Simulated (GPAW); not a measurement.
Ag:

```
CELL_PARAMETERS angstrom
-1.65565 1.65565 1.65565
1.65565 -1.65565 1.65565
1.65565 1.65565 -1.65565
ATOMIC_POSITIONS crystal
Ag 0.00000 0.00000 0.00000
```

This isn't the form of Ag at room conditions, which is fcc.

```yaml
Program: GPAW 26.7.0
Task: relaxation of cell and atoms
Functional: PBEsol
Potentials_or_basis: PAW data sets generated in the run's folder for this functional
Cutoff: 600 eV
Basis: pw
k_mesh: 11 × 11 × 11
Occupations: fermi-dirac, width 0.05 eV
Spin: no spin polarisation
```

At the start: pressure -7.3 GPa; volume 18.15 Å³/atom.

Question: How do energy, volume and symmetry change on relaxing?

Answer: Over 4 steps the energy falls by 33.4 meV/atom and the volume is 16.80 Å³/atom (-7.5 %); space group Im-3m (No. 229, to 0.05 Å).

The path:
```tsv
step	energy change (eV)	largest force (eV/Å)	pressure (GPa)	volume (Å³)
1	0.0000	0.0000	-7.25	18.15
2	-0.0229	0.0000	-4.39	17.53
3	-0.0330	0.0000	0.78	16.68
4	-0.0334	0.0000	-0.06	16.80
```

Final structure:
```xyz
1
Lattice="-1.6134 1.6134 1.6134 1.6134 -1.6134 1.6134 1.6134 1.6134 -1.6134" Properties=species:S:1:pos:R:3 pbc="T T T"
Ag    0.0000    0.0000    0.0000
```

Caveat: the real-space grid changes only in steps as the cell moves.

Time and hardware: the PBEsol cell relaxation behind this needed 37 s (wall time) on one thread of Arm Neoverse V2. The host was shared with other jobs, which can slow a run.
